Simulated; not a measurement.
Co: the effect of functional

The system is Co.

```xyz
4
Lattice="2.4706 0.0000 0.0000 -1.2353 2.1396 0.0000 0.0000 0.0000 8.0882" Properties=species:S:1:pos:R:3 pbc="T T T"
Co    1.2353    0.7132    6.0662
Co    0.0000    0.0000    4.0441
Co    0.0000    1.4264    2.0221
Co    0.0000    0.0000    0.0000
```

Alike in all runs:

* Program: an electronic-structure code
* Task: band structure
* Potentials or basis: all-electron LAPW, scalar-relativistic
* Cutoff: 290 eV (chosen from the basis error)
* Basis error allowed: 0.002 eV/atom
* k mesh: 12 × 12 × 4
* Occupations: fermi-dirac, width 0.05 eV
* Spin: collinear spin, ferromagnetic start
* Starting moments: [2.0, 2.0, 2.0, 2.0] μB

```tsv
functional	pressure (GPa)	moment (μB)
PBEsol	-5.8	6.59
LDA	-14.7	6.36
r2SCAN	?	?
PBE	4.6	6.61
```

Task: What does the run with functional r2SCAN give?

Result: Pressure -0.1 GPa; moment 7.08 μB.

Run times: 4 timed runs behind this (inputs of 4 atoms) needed 15 to 26 s of wall time each, on 4 threads of Intel Xeon 6975P-C (Granite Rapids). The hosts were shared with other jobs. The program was a development build.
